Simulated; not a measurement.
SiGe (P6_3mc), random displacements

Computed with DFT r2SCAN, scalar-relativistic, plane waves, PAW. Settings: plane waves to 500 eV, k-mesh 12×12×4 (Γ-centred), Gaussian smearing 0.05 eV. No spin polarisation. Energies are free energies at this smearing, counted from the undisturbed cell; pressure is positive in compression.

Reference structure (as given, not relaxed at this level, and it needn't be the usual structure):

```yaml
crystal:
  lattice:
    - [3.90445, 0.00000, 0.00000]
    - [-1.95223, 3.38135, 0.00000]
    - [0.00000, 0.00000, 6.45078]
  atoms:
    - { symbol: Si, position: [0.66667, 0.33333, 0.87461] }
    - { symbol: Si, position: [0.33333, 0.66667, 0.37461] }
    - { symbol: Ge, position: [0.66667, 0.33333, 0.50039] }
    - { symbol: Ge, position: [0.33333, 0.66667, 0.00039] }
```

The atoms are displaced (Å, in the unstrained cell):

| atom | ux | uy | uz |
| --- | --- | --- | --- |
| Si1 | -0.026 | 0.119 | 0.043 |
| Si2 | -0.026 | -0.106 | -0.015 |
| Ge3 | -0.050 | -0.001 | 0.018 |
| Ge4 | 0.101 | -0.011 | -0.046 |

Strain (Voigt, engineering shear): (0.0470, 0.0448, 0.0462, -0.0583, -0.0032, -0.0969).

(1) What are the energy change, the stress and the forces?

## Answers

(1) ΔE = 188.4 meV/atom; stress (xx, yy, zz, yz, xz, xy; compression positive) (-6.01, -7.94, -8.70, 2.34, -0.64, 4.31) GPa.
```tsv
atom	Fx (eV/Å)	Fy	Fz
Si1	0.91	-1.33	-0.77
Si2	0.26	0.74	0.02
Ge3	-0.17	-0.58	-0.08
Ge4	-1.00	1.17	0.83
```

Cost: 1 run of about 4.1 core-minutes, on Intel Xeon Processor @ 2.50GHz (Skylake/Cascade Lake) (shared hosts).